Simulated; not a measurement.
Computed properties of Mn₃Si

```
Mn Si
1.0
     0.00000    2.86100    2.86100
     2.86100    0.00000    2.86100
     2.86100    2.86100    0.00000
Mn Si
3 1
Direct
  0.50000 0.50000 0.50000
  0.25000 0.25000 0.25000
  0.75000 0.75000 0.75000
  0.00000 0.00000 0.00000
```

Atoms are numbered in the order listed.

The geometry is COD entry 9015794, unchecked; take it as a test cell.

The magnetic state is the one reached from the start moments; no search over orders was made, so it needn't be the ground state.

Methods: DFT, PBE, all-electron LAPW, scalar-relativistic; DFT, PBE, PAW with the program's default frozen-core files, scalar-relativistic; DFT, PBE, all-electron PAW with datasets made for the crystal, scalar-relativistic.

For LAPW: a Γ-centred 11×11×11 k mesh, Fermi–Dirac smearing of 0.03 eV, basis error target 1 meV/atom, spin-polarised from start moments Mn1 4, Mn2 4, Mn3 4 μB. PAW takes a cutoff of 420 eV at this cell. The crystal-made all-electron datasets (AE datasets) take a cutoff of 320 eV at this cell. The runs share mesh, smearing and spin set-up. Values come from LAPW unless marked.

| Quantity | Value |
| --- | --- |
| Pressure at this cell | -8.08 GPa |
| Band gap | none: bands cross the Fermi level, a metal |
| Moment of the cell | 1.00 μB |
| Moments in the spheres | Mn1 2.67, Mn2 -0.87, Si4 0.04 μB |
| Density of states at the Fermi level (0.2 eV bin) | 2.43 states/eV per cell |
| Löwdin charges (with 0.56 e of the cell spilling out of the atomic basis, so their sizes and signs hang on that basis) | Mn1 0.52, Mn2 0.31, Si4 -0.58 e |
| Bader charges (from the PAW run) | Mn1 +0.34, Mn2 -0.02, Si4 -0.30 e |
| Contact hyperfine fields (crystal-made datasets) | Mn1 -3.3, Mn2 1.5, Si4 13.1 T, core polarisation included, positive along the moment of the spin-up electrons |
| Volume per atom | 79.0 bohr³ |

Run times: 3 timed runs behind this (inputs of 4 atoms) took 70 s to 2.6 min of wall time each, on one thread (processor not recorded). The program was a development build.
